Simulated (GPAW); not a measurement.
# Au (Cmcm) in GPAW: further runs

One crystal, Au, is run at these levels: PBEsol, PBEsol+D3, PBEsol+D3(BJ), PBEsol+D3(BJ)+ATM, PBEsol+D4; tasks: relaxation of cell and atoms.

Program: GPAW 26.7.0. These are calculated values, not measurements. Logs are shortened: lines on timing, memory, paths and dates and some standing lists are left out, and cuts for length are marked. The log counts tension as positive stress, the text compression.

### Step 1. The crystal as given

It takes space group Cmcm (No. 63, orthorhombic). Conventional cell: a = 2.823 Å, b = 5.112 Å, c = 4.893 Å, α = 90.00°, β = 90.00°, γ = 90.00°. Around Au (site symmetry m2m) lie 12 Au at 2.82 to 2.97 Å.

This isn't the form of Au at room conditions, which is fcc.

### Step 2. Relaxation of cell and atoms, PBEsol

Input file run.py:

```python
from ase import Atoms
from ase.filters import FrechetCellFilter
from ase.io import write
from ase.optimize import BFGS
from gpaw import GPAW, PW, setup_paths

setup_paths.insert(0, '.')

atoms = Atoms(['Au', 'Au'],
              cell=[[1.411309965, -2.555933025, 0.0],
                    [1.411309965, 2.555933025, 0.0],
                    [0.0, 0.0, 4.89316961]],
              scaled_positions=[[0.33467203, 0.66532797, 0.25],
                                [0.66532797, 0.33467203, 0.75]],
              pbc=True)

calc = GPAW(mode=PW(600),
            xc='PBEsol',
            kpts={'size': (8, 8, 4), 'gamma': True},
            occupations={'name': 'fermi-dirac', 'width': 0.05},
            nbands=23,
            convergence={'density': 1e-05, 'forces': 0.0001},
            maxiter=150,
            txt='gpaw.txt')
atoms.calc = calc
opt = BFGS(FrechetCellFilter(atoms), trajectory='relax.traj', logfile='-')
done = opt.run(fmax=0.02, steps=60)
calc.write('gs.gpw')
write('result.traj', atoms)
print('Converged:', done)
print('Cell:', atoms.cell.cellpar().round(4))
print('Volume:', round(atoms.get_volume(), 4))
print(atoms.get_scaled_positions().round(5))
```

Potentials or basis: PAW data sets generated in the run's folder for this functional, pw.

Command:

```bash
$ gpaw-setup -f PBEsol Au
$ OMP_NUM_THREADS=1 python run.py
```

gpaw.txt:

```text
__  _  _
 | _ |_)|_||  |
 |__||  | ||/\| - 26.7.0

Input parameters:
  mode=PW(ecut=600.0),
  convergence={'density': 1e-05, 'forces': 0.0001},
  kpts=MonkhorstPack(size=(8, 8, 4), gamma=True),
  maxiter=150,
  nbands=23,
  occupations=Occupations(name='fermi-dirac', width=0.05),
  xc=XC(name='PBEsol')

Diagonalizing LCAO Hamiltonian
Converting LCAO to pw mode

       Au

        Au

Atoms  # Å, Bohr magnetons
|   | symbol |        x |         y |        z |    initial magnetic moments |
|---|--------|----------|-----------|----------|-----------------------------|
| 0 |     Au | 1.411310 |  0.845134 | 1.223292 | ( 0.0000,  0.0000,  0.0000) |
| 1 |     Au | 1.411310 | -0.845134 | 3.669877 | ( 0.0000,  0.0000,  0.0000) |

Unit cell  # Å
| periodic |        x |         y |        z |  lengths |     angles |
|----------|----------|-----------|----------|----------|------------|
|      yes | 1.411310 | -2.555933 | 0.000000 | 2.919690 |  90.000000 |
|      yes | 1.411310 |  2.555933 | 0.000000 | 2.919690 |  90.000000 |
|      yes | 0.000000 |  0.000000 | 4.893170 | 4.893170 | 122.187660 |

Number of symmetries: 4
Symmetry operations  # r_c * U_cc + t_c -> r_c
|   | kind |            matrix            |
|---|------|------------------------------|
| 0 |  E   |  1, 0, 0,  0, 1, 0,  0, 0, 1 |
| 1 |  C2  |  0, 1, 0,  1, 0, 0,  0, 0,-1 |
| 2 |  σ   |  0,-1, 0, -1, 0, 0,  0, 0, 1 |
| 3 |  i   | -1, 0, 0,  0,-1, 0,  0, 0,-1 |

BZ-sampling:
  Number of BZ points: 256
  Number of IBZ points: 78

  Monkhorst-Pack size: [8, 8, 4]
  Monkhorst-Pack shift: [0.0625, 0.0625, 0.125]

K-points  # in reciprocal-cell coordinates
|     |                                coordinates |     weight |
|-----|--------------------------------------------|------------|
|   0 | (  0.00000000,   0.00000000,   0.00000000) | 0.00390625 |
|   1 | (  0.00000000,   0.00000000,   0.25000000) | 0.00781250 |
|   2 | (  0.00000000,   0.00000000,   0.50000000) | 0.00390625 |
|   3 | (  0.12500000,  -0.12500000,  -0.25000000) | 0.00781250 |
|   4 | (  0.12500000,  -0.12500000,   0.00000000) | 0.00781250 |
|   5 | (  0.12500000,  -0.12500000,   0.25000000) | 0.00781250 |
|   6 | (  0.12500000,  -0.12500000,   0.50000000) | 0.00781250 |
|   7 | (  0.12500000,   0.00000000,  -0.25000000) | 0.01562500 |
|   8 | (  0.12500000,   0.00000000,   0.00000000) | 0.01562500 |
|   9 | (  0.12500000,   0.00000000,   0.25000000) | 0.01562500 |
| ... |                                            |            |
|  77 | (  0.50000000,   0.50000000,   0.50000000) | 0.00390625 |

Plane wave coefficients: 1198
Cutoff: 600.0 eV

Spin-components: 1 (collinear spins)
Bands:           23
Projectors:      12
Spin-degeneracy: 2
Datatype:        complex128

Parallelization:
  kpt:    1
  domain: 1
  band:   1

Density:
  Valence electrons: 22.0
  Components: 1
  Grid points: [18 18 28]
  Charge: 0.0  # |e|

Potential:
  Grid points: [18 18 28]

species:
  Au:
    name:    Gold
    Z:       79.0
    valence: 11
    core:    68
    charge:  0.0  # [|e|]
    compensation charges:
      type: gauss
      rc: 0.42  # [Å]
      lmax: 2
    cutoffs:
      filter: 2.33  # [Å]
      core: 2.81  # [Å]
    projectors
    | kind |    occ | energy [eV] | rcut [Å] |
    |------|--------|-------------|----------|
    |   6s |  1.000 |      -5.766 |    1.323 |
    |   6p |  0.000 |      -0.708 |    1.323 |
    |   5d | 10.000 |      -6.915 |    1.323 |
    |    s |        |      21.446 |    1.323 |
    |    p |        |      26.504 |    1.323 |
    |    d |        |      20.296 |    1.323 |

    Using partial waves for Au as LCAO basis

Reference energy: -1032911.311445  # eV

eigensolver:
  PPCG
  Converge bands: occupied
  niter=2

density mixing:
  MSR1-Mixer
  Pratt-step length: 0.05
  Maximum mixing coefficient: 0.75
  Old densities: 10
  SVD Regularization: 0.005
  Good broyden scale: 1.0
  Trust region scale: 1.0
  Backstep threshold: 4.0
  History deletion threshold: 6.0
  Fourier metric: weight=20.0, sigma=0.015

occupation numbers:
  Fermi-Dirac:
    width: 0.0500  # eV

poisson solver:
  ecut: 4800.0  # eV
[... 3135 lines left out ...]
convergence criteria:
- Maximum integral of absolute [dens]ity change: 1e-05 electrons / valence electron
- Maximum change in the atomic [forces] across last 2 cycles: 0.0001 eV/Ang OR
Maximum error relative to the maximum force is below inf
- Maximum [total energy] change in last 3 cyles: 0.0005 eV / valence electron
- Maximum integral of absolute [eigenst]ate change: 4e-08 eV^2 / valence electron
maximum number of iterations: 150

SCF iterations
|iter     | |      energy | eigst |  dens |force |
|---------|-|-------------|-------|-------|------|
|iter:   1| |   -7.631704 | -3.03 |       |      |
|iter:   2| |   -7.631701 | -5.13 | -2.98 |      |
|iter:   3| |   -7.631653c| -5.74 | -3.03 |      |
|iter:   4| |   -7.631642c| -6.26 | -3.46 |      |
|iter:   5| |   -7.631641c| -6.50 | -3.83 |      |
|iter:   6| |   -7.631641c| -7.58c| -4.57 |      |
|iter:   7| |   -7.631641c| -8.03c| -5.07c|      |
|iter:   8| |   -7.631641c| -8.34c| -5.53c|-3.83 |
|iter:   9| |   -7.631641c| -9.04c| -6.19c|-3.88 |
|iter:  10| |   -7.631641c| -9.41c| -6.65c|-4.38c|

Converged in 10 steps
Energy contributions relative to reference atoms: (reference = -1032911.311445)

Energy contributions:
  Kinetic:         -21.056269
  Coulomb:          17.682586
  Zero:              0.299072
  External:          0.000000
  Xc:               -4.554965
  Entropy:          -0.004129
  Spinorbit:         0.000000
  ----------------------------
  Free energy:      -7.633705
  Extrapolated:     -7.631641

dipole moment: (-0.000015, -0.000000, -0.000026)  # |e|*Ang

Fermi level: 9.480
Eigenvalues  # (at kpt = [0.000, 0.000, 0.000])
| band index |      eig [eV] | occ [0-2] |
|------------|---------------|-----------|
|          0 |        -0.252 |     2.000 |
|        ... |               |           |
|          4 |         5.157 |     2.000 |
|          5 |         5.517 |     2.000 |
|          6 |         5.557 |     2.000 |
|          7 |         5.740 |     2.000 |
|          8 |         6.099 |     2.000 |
|          9 |         7.244 |     2.000 |
[... 8 lines left out ...]
|         18 |        30.280 |     0.000 |
|         19 |        30.433 |     0.000 |
|        ... |               |           |
|         22 |        33.429 |     0.000 |

No gap
No difference between direct/indirect transitions

Stress tensor  # eV/Ang^3
|         x |         y |         z |
|-----------|-----------|-----------|
| -0.000500 |  0.000000 |  0.000000 |
|  0.000000 | -0.000375 |  0.000000 |
|  0.000000 |  0.000000 | -0.000447 |

Forces  # eV/Ang
|       x |        y |        z |
|---------|----------|----------|
| 0.00000 |  0.00009 | -0.00003 |  # Au   0
| 0.00000 | -0.00009 |  0.00003 |  # Au   1

# Writing to gs.gpw (mode='')
```

Wall time 4.9 min (1 thread of Intel Xeon 6975P-C (Granite Rapids), shared host); peak memory 0.46 GiB.

Results:

| Item | Value |
| --- | --- |
| Free energy | -7.6337 eV |
| Relaxed volume | 17.36 Å³/atom |
| Relaxed cell | a = 2.968 Å, b = 2.968 Å, c = 4.751 Å, α = 90.00°, β = 90.00°, γ = 123.91° |
| Space group after relaxing (to 0.05 Å) | Cmcm (No. 63) |
| Energy gained by relaxing | 8.4 meV/atom |
| Ionic steps | 16 |
| Pressure after relaxing | 0.1 GPa |
| Band gap on the k mesh | none (metal or under the smearing width) |

The path:
```
step  energy change (eV)  largest force (eV/Å)  pressure (GPa)  volume (Å³)
   1              0.0000                0.0023           -2.36        35.30
   2             -0.0034                0.0008           -1.48        35.11
   3             -0.0079                0.0067            0.76        34.64
   4             -0.0091                0.0095            0.90        34.61
   5             -0.0142                0.0564            0.85        34.62
   6             -0.0148                0.0399            0.23        34.74
   7             -0.0149                0.0379           -0.03        34.79
   8             -0.0150                0.0370           -0.21        34.82
   9             -0.0152                0.0355           -0.45        34.86
  10             -0.0156                0.0301           -0.66        34.88
  11             -0.0160                0.0148           -0.56        34.84
  12             -0.0163                0.0113           -0.24        34.77
  13             -0.0165                0.0105            0.15        34.69
  14             -0.0166                0.0081            0.21        34.68
  15             -0.0167                0.0020            0.19        34.69
  16             -0.0168                0.0001            0.07        34.72
```

Final structure:
```
Au
1.0
     1.39523   -2.61913    0.00000
     1.39523    2.61913    0.00000
     0.00000    0.00000    4.75052
Au
2
Direct
  0.34220 0.65780 0.25000
  0.65780 0.34220 0.75000
```

Caveat: with this Au data set, volumes or pressures lay over 1.5 % or 2 GPa off other programs in two to four cells of ten; the real-space grid changes only in steps as the cell moves. Spin-orbit coupling is left out, which matters for the levels of Au.

### Step 3. Relaxation of cell and atoms, PBEsol+D3

run.py: that of step 2 with these lines changed.

```diff
@@ -1,2 +1,3 @@
 from ase import Atoms
+from ase.calculators.mixing import SumCalculator
 from ase.filters import FrechetCellFilter
@@ -4,2 +5,3 @@
 from ase.optimize import BFGS
+from dftd3.ase import DFTD3
 from gpaw import GPAW, PW, setup_paths
@@ -24,3 +26,3 @@
             txt='gpaw.txt')
-atoms.calc = calc
+atoms.calc = SumCalculator([calc, DFTD3(method='pbesol', damping='d3zero')])
 opt = BFGS(FrechetCellFilter(atoms), trajectory='relax.traj', logfile='-')
```

Potentials or basis: PAW data sets generated in the run's folder for this functional, pw.

Command:

```bash
$ gpaw-setup -f PBEsol Au
$ OMP_NUM_THREADS=1 python run.py
```

gpaw.txt:

```text
__  _  _
 | _ |_)|_||  |
 |__||  | ||/\| - 26.7.0

Input parameters:
  mode=PW(ecut=600.0),
  convergence={'density': 1e-05, 'forces': 0.0001},
  kpts=MonkhorstPack(size=(8, 8, 4), gamma=True),
  maxiter=150,
  nbands=23,
  occupations=Occupations(name='fermi-dirac', width=0.05),
  xc=XC(name='PBEsol')

Diagonalizing LCAO Hamiltonian
Converting LCAO to pw mode

       Au

        Au

Atoms  # Å, Bohr magnetons
|   | symbol |        x |         y |        z |    initial magnetic moments |
|---|--------|----------|-----------|----------|-----------------------------|
| 0 |     Au | 1.411310 |  0.845134 | 1.223292 | ( 0.0000,  0.0000,  0.0000) |
| 1 |     Au | 1.411310 | -0.845134 | 3.669877 | ( 0.0000,  0.0000,  0.0000) |

Unit cell  # Å
| periodic |        x |         y |        z |  lengths |     angles |
|----------|----------|-----------|----------|----------|------------|
|      yes | 1.411310 | -2.555933 | 0.000000 | 2.919690 |  90.000000 |
|      yes | 1.411310 |  2.555933 | 0.000000 | 2.919690 |  90.000000 |
|      yes | 0.000000 |  0.000000 | 4.893170 | 4.893170 | 122.187660 |

[... 393 lines left out ...]
Forces  # eV/Ang
|       x |        y |        z |
|---------|----------|----------|
| 0.00000 | -0.00135 | -0.00000 |  # Au   0
| 0.00000 |  0.00135 |  0.00000 |  # Au   1
[... 138 lines left out ...]
SCF iterations
|iter     | |      energy | eigst |  dens |force |
|---------|-|-------------|-------|-------|------|
|iter:   1| |   -7.696399 | -1.28 |       |      |
|iter:   2| |   -7.673498 | -3.80 | -1.49 |      |
|iter:   3| |   -7.597634 | -2.81 | -1.55 |      |
|iter:   4| |   -7.600005 | -4.14 | -2.42 |      |
|iter:   5| |   -7.601401c| -3.90 | -2.67 |      |
|iter:   6| |   -7.601389c| -6.65 | -3.77 |      |
|iter:   7| |   -7.601387c| -7.59c| -4.26 |      |
|iter:   8| |   -7.601387c| -8.40c| -4.97 |      |
|iter:   9| |   -7.601387c| -9.04c| -5.80c|      |
|iter:  10| |   -7.601387c| -9.65c| -6.12c|-3.96 |
|iter:  11| |   -7.601387c|-10.41c| -6.76c|-5.95c|

Converged in 11 steps
Energy contributions relative to reference atoms: (reference = -1032911.311445)

Energy contributions:
  Kinetic:         -15.142006
  Coulomb:          12.628531
  Zero:              0.309011
  External:          0.000000
  Xc:               -5.393450
  Entropy:          -0.006946
  Spinorbit:         0.000000
  ----------------------------
  Free energy:      -7.604860
  Extrapolated:     -7.601387
[... 2124 lines left out ...]
Forces  # eV/Ang
|       x |        y |        z |
|---------|----------|----------|
| 0.00000 |  0.03140 |  0.00000 |  # Au   0
| 0.00000 | -0.03140 | -0.00000 |  # Au   1

# Writing to gs.gpw (mode='')
```

stdout:

```text
Step          Energy          fmax
BFGS:    0       -8.682306        0.883086
BFGS:    1       -8.702793        0.602642
BFGS:    2       -8.718433        0.252034
BFGS:    3       -8.719668        0.208752
BFGS:    4       -8.726298        0.186443
BFGS:    5       -8.728469        0.127620
BFGS:    6       -8.729657        0.092904
BFGS:    7       -8.730002        0.091602
BFGS:    8       -8.731422        0.115177
BFGS:    9       -8.732815        0.162162
BFGS:   10       -8.734006        0.114133
BFGS:   11       -8.734417        0.028329
BFGS:   12       -8.734459        0.004533
Converged: True
Cell: [  2.9478   2.9478   4.6903  90.      90.     124.0511]
Volume: 33.7676
[[0.34512 0.65488 0.25   ]
 [0.65488 0.34512 0.75   ]]
```

Wall time 4.1 min (1 thread of Intel Xeon 6975P-C (Granite Rapids), shared host); peak memory 0.34 GiB.

What came out:

- Free energy: -8.7361 eV
- Relaxed volume: 16.88 Å³/atom
- Relaxed cell: a = 2.948 Å, b = 2.948 Å, c = 4.690 Å, α = 90.00°, β = 90.00°, γ = 124.05°
- Space group after relaxing (to 0.05 Å): Cmcm (No. 63)
- Energy gained by relaxing: 26.1 meV/atom
- Ionic steps: 13
- Pressure after relaxing: 0.0 GPa
- Band gap on the k mesh: none (metal or under the smearing width)
- Dispersion energy per atom: -0.559 eV

The path:
```tsv
step	energy change (eV)	largest force (eV/Å)	pressure (GPa)	volume (Å³)
1	0.0000	0.0049	-6.73	35.30
2	-0.0205	0.0078	-4.46	34.75
3	-0.0361	0.0225	0.76	33.67
4	-0.0374	0.0231	0.36	33.74
5	-0.0440	0.0503	-1.18	34.01
6	-0.0462	0.0746	-0.92	33.95
7	-0.0474	0.0915	-0.09	33.79
8	-0.0477	0.0902	0.17	33.74
9	-0.0491	0.0749	0.92	33.60
10	-0.0505	0.0443	1.24	33.54
11	-0.0517	0.0067	0.85	33.61
12	-0.0521	0.0022	0.18	33.73
13	-0.0522	0.0006	0.00	33.77
```

Final structure:
```yaml
crystal:
  lattice:
    - [1.38274, -2.60335, 0.00000]
    - [1.38274, 2.60335, 0.00000]
    - [0.00000, 0.00000, 4.69027]
  atoms:
    - { symbol: Au, position: [0.34512, 0.65488, 0.25000] }
    - { symbol: Au, position: [0.65488, 0.34512, 0.75000] }
```

Caveat: with this Au data set, volumes or pressures lay over 1.5 % or 2 GPa off other programs in two to four cells of ten; the real-space grid changes only in steps as the cell moves; pairwise dispersion overbinds metals, which lowers pressure and volume. The run has no spin-orbit coupling, so splittings on Au are missing.

### Step 4. Relaxation of cell and atoms, PBEsol+D3(BJ)

run.py: that of step 3 with these lines changed.

```diff
@@ -26,3 +26,3 @@
             txt='gpaw.txt')
-atoms.calc = SumCalculator([calc, DFTD3(method='pbesol', damping='d3zero')])
+atoms.calc = SumCalculator([calc, DFTD3(method='pbesol', damping='d3bj')])
 opt = BFGS(FrechetCellFilter(atoms), trajectory='relax.traj', logfile='-')
```

Command:

```bash
$ gpaw-setup -f PBEsol Au
$ OMP_NUM_THREADS=1 python run.py
```

Run time: 4.5 min. Hardware: 1 thread of Intel Xeon 6975P-C (Granite Rapids), shared host; peak memory 0.34 GiB.

The run converged. Its results:

```yaml
Free_energy: -8.8938 eV
Relaxed_volume: 16.79 Å³/atom
Relaxed_cell: a = 2.931 Å, b = 2.931 Å, c = 4.691 Å, α = 90.00°, β = 90.00°, γ = 123.60°
Space_group_after_relaxing_to_0.05_Å: Cmcm (No. 63)
Energy_gained_by_relaxing: 29.9 meV/atom
Ionic_steps: 15
Pressure_after_relaxing: -0.1 GPa
Band_gap_on_the_k_mesh: none (metal or under the smearing width)
Dispersion_energy_per_atom: -0.641 eV
```

Forces in eV/Å, atoms in the order of the input:
```
Au   0.000 -0.002  0.000
Au   0.000  0.002  0.000
```

Step by step:
| step | energy change (eV) | largest force (eV/Å) | pressure (GPa) | volume (Å³) |
| --- | --- | --- | --- | --- |
| 1 | 0.0000 | 0.0017 | -8.01 | 35.30 |
| 2 | -0.0280 | 0.0028 | -5.15 | 34.64 |
| 3 | -0.0465 | 0.0219 | 0.77 | 33.50 |
| 4 | -0.0478 | 0.0219 | 0.30 | 33.57 |
| 5 | -0.0534 | 0.0403 | -1.05 | 33.78 |
| 6 | -0.0554 | 0.0623 | -0.87 | 33.74 |
| 7 | -0.0562 | 0.0742 | -0.19 | 33.61 |
| 8 | -0.0566 | 0.0750 | 0.17 | 33.54 |
| 9 | -0.0573 | 0.0701 | 0.65 | 33.46 |
| 10 | -0.0583 | 0.0503 | 1.03 | 33.39 |
| 11 | -0.0592 | 0.0226 | 0.85 | 33.42 |
| 12 | -0.0597 | 0.0055 | 0.24 | 33.53 |
| 13 | -0.0597 | 0.0043 | -0.03 | 33.57 |
| 14 | -0.0598 | 0.0041 | -0.08 | 33.58 |
| 15 | -0.0598 | 0.0023 | -0.09 | 33.58 |

Final structure:
```xyz
2
Lattice="1.3852 -2.5833 0.0000 1.3852 2.5833 0.0000 0.0000 0.0000 4.6912" Properties=species:S:1:pos:R:3 pbc="T T T"
Au    1.3852    0.8133    1.1728
Au    1.3852   -0.8133    3.5184
```

Levels at points of the mesh, in eV from the Fermi level:
| k point | band 9 | band 10 | band 11 | band 12 | band 13 | band 14 |
| --- | --- | --- | --- | --- | --- | --- |
| (0.00, 0.00, 0.00) | -3.50 | -2.29 | -2.12 | -1.12 | 3.13 | 14.73 |
| (0.00, 0.00, 0.50) | -2.89 | -2.89 | -2.52 | -2.52 | 11.49 | 11.49 |
| (0.50, 0.00, 0.00) | -1.94 | -1.82 | 0.37 | 1.84 | 6.22 | 7.55 |
| (0.50, 0.00, 0.50) | -1.81 | -1.81 | 0.64 | 0.64 | 4.30 | 4.30 |
| (0.50, 0.50, 0.00) | -1.85 | -1.82 | 0.09 | 0.87 | 5.84 | 7.05 |
| (0.50, 0.50, 0.50) | -1.95 | -1.95 | -0.23 | -0.23 | 3.53 | 3.53 |

Caveat: with this Au data set, volumes or pressures lay over 1.5 % or 2 GPa off other programs in two to four cells of ten; the real-space grid changes only in steps as the cell moves; pairwise dispersion overbinds metals, which lowers pressure and volume. The run has no spin-orbit coupling, so splittings on Au are missing.

[end of part 1 of 2]
